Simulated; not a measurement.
## Rh: checking an input

System: Rh, an experimental structure (space group Fm-3m); the cell holds 1 atom. Source: COD entry 9012958, which need not be the ambient phase.

The calculation used an electronic-structure code, DFT, PBE, PAW, plane waves, scalar-relativistic.

```yaml
crystal:
  lattice:
    - [0.0, 1.89785, 1.89785]
    - [1.89785, 0.0, 1.89785]
    - [1.89785, 1.89785, 0.0]
  atoms:
    - { symbol: Rh, position: [0.0, 0.0, 0.0] }
hamiltonian:
  xc: pbe
  pseudopotentials: { kind: paw }
basis:
  ecutwfc: 420
kpoints:
  mp_grid: { grid: [14, 14, 14] }
scf:
  occupations: { method: fermi_dirac, width: 0.1 }
  lower_state_search: "off"
  n_extra_bands: 0
  max_iter: 100
output:
  forces: true
  stress: true
```

Launched as:
```sh
dft run input.yaml --threads 2 --pin off --max-ram 5120MiB --backend cpu --events-out ev --progress --plain --runs-dir out
```

Machine: 2 threads of Arm Neoverse V1, on a shared host.

Does the program run this input?

No, it refuses it: inconsistent input (scf.n_extra_bands, scf.occupations.method): n_bands = 9 leaves no empty band above the 9 bands per channel that the deck's 17 electrons occupy, and the occupations search for the Fermi level (a smearing at a finite width, or tetrahedra): a level found among occupied bands alone can fill a metal as an insulator [...]

What has to change?

The setting at fault is “0 bands beyond the filled ones”: with Fermi–Dirac smearing of 0.1 eV and the automatic number of bands the same cell converges in 6 iterations, with no gap on the k-mesh. Changes that cure it: 12 bands beyond the filled ones (6 iterations).
